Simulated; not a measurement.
A series in displacement on GaAs

Results calculated with an electronic-structure code, not measured. All atoms of one element of a crystal moved along a line, all else fixed, by plane-wave density functional theory with PAW datasets, free energies less that of the undisturbed cell, pressure positive in compression; scalar-relativistic.

The cell before atoms are moved (space group F-43m, No. 216):
```
GaAs
1.0
      0.0000     2.8268     2.8268
      2.8268     0.0000     2.8268
      2.8268     2.8268     0.0000
Ga As
1 1
Direct
  0.00000 0.00000 0.00000
  0.75000 0.75000 0.75000
```

Settings of every row: functional LDA; dispersion none; spin none; wave cutoff 420 eV; k mesh 10x10x10; occupations gaussian; smearing width 0.03 eV; k shift 0x0x0; start as given; moved element As; direction 0.57735, -0.57735, -0.57735 Cartesian unit vector.

Limits: narrow smearing for a metal; reference crystal is not relaxed; semilocal functionals tend to give too small a gap; no spin-orbit coupling, which shifts gaps with heavier elements (GaAs).

```csv
row,displacement (Å),force along direction (eV/Å summed over the moved atoms),energy change (eV a cell),pressure (GPa),gap on mesh (eV)
1,-0.2,1.258,0.1427,-0.987,0.072
2,-0.15,?,?,?,?
3,-0.1,0.7545,0.0401,-1.598,0.054
4,0,0,0,-1.887,0.284
5,0.05,-0.4864,0.0118,-1.81,0.197
6,0.1,-1.0514,0.0499,-1.558,0.111
7,0.15,-1.7024,0.1184,-1.078,0.029
8,0.2,-2.4502,0.2218,-0.332,0
```

Question: what force along direction should row 2 give?

Worked fit of force along direction. Take t = displacement, in Å. The shown rows have t = -0.2, -0.1, 0, 0.05, 0.1, 0.15, 0.2. Least squares give force along direction = 0.0049 − 9.20392 × t − 14.9716 × t² eV/Å summed over the moved atoms; a straight line predicts inner rows, each left out in turn, worse (root mean square 0.21 against 0.018 eV/Å summed over the moved atoms). The rows lie off it by 0.0112, -0.0211, -0.0049, 0.0063, 0.0138, 0.0101, -0.0155 (root mean square 0.013 eV/Å summed over the moved atoms), a smooth pattern that one more power would take up: the form is only approximate. The withheld row has t = -0.15, so the fit gives 0.0049 − 9.20392 × (-0.15) − 14.9716 × (-0.15)² = 1.0486 eV/Å summed over the moved atoms.

The calculation gave 1.0361 eV/Å summed over the moved atoms. The fit lies 0.0125 eV/Å summed over the moved atoms (1.2 % of the value, 0.34 % of the column's range) above it; its largest miss of a shown row is 0.0211 eV/Å summed over the moved atoms.

The other values of row 2: energy change 0.0851 eV a cell; pressure -1.321 GPa; gap on mesh 0.179 eV.
